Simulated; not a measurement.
Runs of the program on YbO. Symmetry: Fm-3m, No. 225, cubic system. Conventional cell: a = 4.860 Å, b = 4.860 Å, c = 4.860 Å, α = 90.00°, β = 90.00°, γ = 90.00°. Yb (site symmetry m-3m) is surrounded by 6 O at 2.43 Å. Around O (site symmetry m-3m) lie 6 Yb at 2.43 Å.

```csv
level,share of exact exchange,gap on the mesh (eV),pressure (GPa),moment (μB)
r2SCAN0 form with a typed share of exact exchange,0.5,5.26,1.3,0.00
r2SCAN0 form with a typed share of exact exchange,0.1,0.47,-3.6,0.00
r2SCAN0,0.25,2.02,(b),0.00
r2SCAN0 form with a typed share of exact exchange,0.35,3.27,0.3,0.00
r2SCAN0 form with a typed share of exact exchange,0.15,0.92,-2.4,0.00
r2SCAN0 form with a typed share of exact exchange,0,(a),-6.2,0.09
```

Alike in all rows: task single point; potentials or basis built-in PAW; spin collinear, ferromagnetic start; cell as given; k mesh 5 × 5 × 5; cutoff (eV) 500; smearing fermi-dirac 0.05 eV; the mesh is coarse, so values aren't converged.

Fill in the values left out.

(a) none; (b) -0.8.

Caveats: all runs use coarse meshes; the magnetic or orbital state may not be the lowest; spin-orbit coupling is left out, which moves the levels of the heavy elements; the PAW data sets come from PBE, with cores solved anew for the run's functional, which leaves a small shift of forces and pressure; the starting moments weren't kept; odd divisions of the mesh miss points on the zone boundary, where band edges often lie, so the gap on the mesh can be too wide (some runs); the thresholds are loose for stress (some runs).

A k mesh can miss the band edges, and the runs leave out spin-orbit coupling on Yb.

Runs at the PBE level aren't shown here.

Timing: 6 timed runs behind this (inputs of 2 atoms) needed 2.6 to 34 s of wall time each (median 32 s), on 2 threads of Arm Neoverse V2. For example: r2SCAN0 single point, 33 s. Launch command: `dft run input.yaml --threads 2 --pin off --max-ram 5632MiB --backend cpu --events-out ev --progress --plain --runs-dir out`. The hosts were shared, and the program was a development build.
